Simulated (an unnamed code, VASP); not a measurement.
**BaO2 in VASP and in the unnamed code**

File INCAR:

```
PREC = Accurate
ENCUT = 520
EDIFF = 1E-7
ISMEAR = -1
SIGMA = 0.05
LREAL = False
LASPH = True
NELM = 80
ALGO = Normal
ISIF = 2
LWAVE = False
LCHARG = False
GGA = PS
NBANDS = 18
```

Contents of KPOINTS:

```
regular mesh
0
Gamma
  10 10 10
```

Contents of POSCAR:

```
BaO2
1.0
   -1.9380800529      1.9380800529      3.4557737390
    1.9380800529     -1.9380800529      3.4557737390
    1.9380800529      1.9380800529     -3.4557737390
Ba O
1 2
Direct
    0.0000000000      0.0000000000      0.0000000000
    0.6093000000      0.6093000000      0.0000000000
    0.3907000000      0.3907000000      0.0000000000
```

input.yaml

```yaml
crystal:
  lattice:
    - [-1.9380800529, 1.9380800529, 3.455773739]
    - [1.9380800529, -1.9380800529, 3.455773739]
    - [1.9380800529, 1.9380800529, -3.455773739]
  atoms:
    - { symbol: Ba, position: [0.0, 0.0, 0.0] }
    - { symbol: O, position: [0.6093, 0.6093, 0.0] }
    - { symbol: O, position: [0.3907, 0.3907, 0.0] }
hamiltonian:
  xc: pbesol
  pseudopotentials: { kind: paw }
kpoints:
  mp_grid: { grid: [10, 10, 10] }
scf:
  occupations: { method: fermi_dirac, width: 0.05 }
output:
  forces: true
  stress: true
  eigenvalues: true
  write_density: true
  write_potential: true
  elf: true
  volumetric_format: npy
```

Change from the starting cell: volume scaled by 1.06.

Alike in both runs: task single point; functional PBEsol; k mesh 10 × 10 × 10; occupations fermi-dirac, width 0.05 eV; no spin polarisation.

```csv
,VASP,unnamed code
version,VASP 6.6.1,unnamed code
potentials or method,"VASP PAW PBE potentials, release 64 (Ba_sv, O)",unnamed-code PAW
plane-wave cutoff (eV),520,420
valence electrons in the cell,22,22
```

```csv
,VASP,unnamed code,unnamed code less VASP
gap on the k mesh at the Fermi level (eV),2.10,2.19,+0.097
least direct gap on the mesh (eV),2.10,2.19,+0.097
pressure (GPa),-4.2,-6.0,-1.81
largest component of the traceless stress (GPa),0.82,1.36,+0.544
rms of the force components (eV/Å),0.255,0.347,+0.0916
```

Atom by atom the forces differ by 0.092 eV/Å (rms over components).

Caveats: spin-orbit coupling is left out, which moves the levels of the heavy elements; the PAW data sets were made with another functional, which shifts forces and pressure a little (VASP); the pressure holds a Pulay correction of +0.5 GPa for the finite cutoff (unnamed code); the PAW data sets come from PBE, with cores solved anew for the run's functional, which leaves a small shift of forces and pressure (unnamed code). A k mesh can miss the band edges.

Time and hardware:

- unnamed code: 3.5 s of wall time on 2 threads of an AMD EPYC 7R43 (Zen 3), started by `dft run input.yaml --threads 2 --pin off --max-ram 5632MiB --backend cpu --events-out ev --progress --plain --runs-dir out`.

Each run was timed once on a shared host, so it is rough. A run may also have computed things that aren't shown. The unnamed code was a development build. These times show the scale of the cost.
